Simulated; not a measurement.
# TiO2: a faulty run and its cure

Intended: TiO2, PBE, plane waves and PAW. The input:

```yaml
crystal:
  lattice:
    - [2.706034, -2.706655, 0.0]
    - [2.706034, 2.706655, 0.0]
    - [-2.633531, 0.0, 4.796637]
  atoms:
    - { symbol: Ti, position: [0.13411, 0.86589, 0.25] }
    - { symbol: Ti, position: [0.86589, 0.13411, 0.75] }
    - { symbol: O, position: [0.331221, 0.088755, 0.667149] }
    - { symbol: O, position: [0.668779, 0.911245, 0.332851] }
    - { symbol: O, position: [0.911245, 0.668779, 0.832851] }
    - { symbol: O, position: [0.088755, 0.331221, 0.167149] }
basis:
  ecutwfc: 420
kpoints:
  mp_grid: { grid: [8, 8, 6] }
hamiltonian:
  xc: pbe
  functional: pbe
scf:
  occupations: { method: gaussian, width: 0.02 }
output:
  forces: true
  stress: true
  eigenvalues: true
```

Command:

```bash
dft run input.yaml --threads 1 --pin off --max-ram 2560MiB --backend cpu --events-out ev --progress --plain --runs-dir out
```

Output, shortened:

```text
Error: YAML parse error: error: line 19 column 3: unknown field `functional`, expected one of xc, dispersion, noncollinear_xc, pseudopotentials, hubbard, deformation_potential_offset, integrals
  --> <input>:19:3
   |
17 | hamiltonian:
18 |   xc: pbe
19 |   functional: pbe
   |   ^ unknown field `functional`, expected one of xc, dispersion, noncollinear_xc, pseudopotentials, hubbard, deformation_potential_offset, integrals
20 | scf:
21 |   occupations: { method: gaussian, width: 0.02 }
   |
```

Problem. Why did this happen?

Solution. The fault is a key that the program doesn't know. The parser takes only the keys that it knows. The cure is the key removed, its setting being given under the right name.

Mended input, as a difference:

```diff
 hamiltonian:
-  functional: pbe
```

The mended run converges, with a gap on the mesh of 2.07 eV, a pressure of -1.66 GPa.

The mended run took 37 s on 1 thread of Intel(R) Xeon(R) Processor @ 2.50GHz (Skylake/Cascade Lake), on a shared host, peak memory 0.47 GiB.